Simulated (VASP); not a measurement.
A run of VASP 6.6.1:

The input INCAR:

```
PREC = Accurate ; ENCUT = 520
EDIFF = 1E-6 ; ISMEAR = 0
SIGMA = 0.15 ; LREAL = F
LASPH = T ; NELM = 100
ALGO = Normal ; ISIF = 2
LWAVE = F ; LCHARG = F
GGA = PS ; NBANDS = 14
```

KPOINTS

```
Automatic mesh
0
Gamma
  16 16 16
```

The input POSCAR:

```
LiO2
1.0
    0.0000000000      2.2757067693      2.2757067693
    2.2757067693      0.0000000000      2.2757067693
    2.2757067693      2.2757067693      0.0000000000
Li O
1 2
Direct
    0.0000000000      0.0000000000      0.0000000000
    0.2500000000      0.2500000000      0.2500000000
    0.7500000000      0.7500000000      0.7500000000
```

Potentials or basis: VASP PAW PBE potentials, release 64 (Li_sv, O).

Command:

```sh
$ cat potpaw_PBE.64/Li_sv/POTCAR potpaw_PBE.64/O/POTCAR > POTCAR
$ mpirun -np 1 vasp_std > vasp.out
```

Hardware: 1 thread of Intel(R) Xeon(R) Platinum 8488C (Sapphire Rapids) (shared host).

**Question.** How long does it take, and how much memory?

**Answer.** It took 20 s on 1 thread of Intel(R) Xeon(R) Platinum 8488C (Sapphire Rapids), with other jobs on the host, peak memory 0.15 GiB. Counts: scf iterations 11, k points 145.
